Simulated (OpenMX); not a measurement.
Crystal: FeSi2 (Linzhiite).

```
Fe Si
1.0
     2.68400    0.00000    0.00000
     0.00000    2.68400    0.00000
     0.00000    0.00000    5.12800
Fe Si
1 2
Direct
  0.00000 0.00000 0.00000
  0.50000 0.50000 0.73000
  0.50000 0.50000 0.27000
```

Base run:

| Quantity | Value |
| --- | --- |
| Program | OpenMX 3.8.5 |
| Functional | PBE |
| Potentials or basis | OpenMX 2013 PBE set, Fe6.0H-s3p2d2, Si7.0-s2p2d1, grid cutoff 500 Ry |
| k mesh | 7 × 7 × 5 |
| Occupations | fermi-dirac, width 0.05 eV |
| Spin | collinear spin, ferromagnetic start |
| Starting moments | [3.0, 0.0, 0.0] μB |

Its results: band gap on the k mesh none (metal or under the smearing width); pressure 7.1 GPa; net moment 0.13 μB per cell; largest force 0.741 eV/Å.

Task: The run is repeated on the same cell with these changes: spin from collinear spin, ferromagnetic start to collinear spin, zero start; moments at the start from [3.0, 0.0, 0.0] to [0.0, 0.0, 0.0]. What comes out?

Result: Band gap on the k mesh none (metal or under the smearing width); pressure 7.1 GPa; net moment 0.00 μB per cell; largest force 0.755 eV/Å.

Caveats: the basis of atomic orbitals isn't converged, which shifts pressures, moduli and gaps.

Of two timed runs behind this (PBE single point; inputs of 3 atoms), the shorter needed 4.4 min of wall time and the longer 6 min, on one thread of AMD EPYC 7R13 (Zen 3). Launch command: `openmx FeSi2.dat -nt 1 > FeSi2.std`. The hosts were shared with other jobs, which can slow a run.
